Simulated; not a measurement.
Write the native input for the program that does the following.

* Task: single point
* Functional: PBE
* Potentials or basis: all-electron LAPW, scalar-relativistic
* Cutoff: 288 eV (chosen from the basis error)
* Basis error allowed: 0.002 eV/atom
* k mesh: 5 × 5 × 3
* Occupations: fermi-dirac, width 0.03 eV
* Spin: no spin polarisation

PtSeS:

```
Pt Se S
1.0
     3.68248    0.00000    0.00000
    -1.84124    3.18912    0.00000
     0.00000    0.00000    5.42638
Pt Se S
1 1 1
Cartesian
  0.0000 2.1261 0.0438
  0.0000 0.0000 4.1331
  1.8412 1.0630 1.2495
```

The cell comes from a database or a generator and needn't be the stable form of this composition.

These files were run (other wordings do the same):

input.yaml

```yaml
crystal:
  lattice:
    - [3.6824833998, 0.0, 0.0]
    - [-1.8412416999, 3.1891241733, 0.0]
    - [0.0, 0.0, 5.42638]
  atoms:
    - { symbol: Pt, position: [0.3333333333, 0.6666666667, 0.008069] }
    - { symbol: Se, position: [0.0, 0.0, 0.76167] }
    - { symbol: S, position: [0.6666666667, 0.3333333333, 0.230261] }
kpoints:
  mp_grid: { grid: [5, 5, 3] }
scf:
  occupations: { method: fermi_dirac, width: 0.03 }
hamiltonian:
  xc: pbe
  pseudopotentials: { kind: all_electron, lapw: { basis_error: 0.002 } }
output:
  forces: true
  stress: true
  eigenvalues: true
```

Potentials or basis: all-electron LAPW, scalar-relativistic.

Run with:

```bash
$ dft run input.yaml --threads 2 --pin off --max-ram 6144MiB --backend cpu --events-out ev --progress --plain --runs-dir out
```

It gave:

```
Pressure               : -0.6 GPa
Largest force          : 0.180 eV/Å
Band gap on the k mesh : 0.79 eV, indirect (least direct gap 1.05 eV)
```

Caveat: spin-orbit coupling is left out, which moves the levels of the heavy elements; an odd mesh through Γ misses points on the zone boundary, where band edges often lie; this functional lacks dispersion, which binds the layers, so the pressure and a relaxed spacing across them are unreliable.

It took 11 s on 2 threads of Arm Neoverse V2 (shared host), peak memory 0.34 GiB.
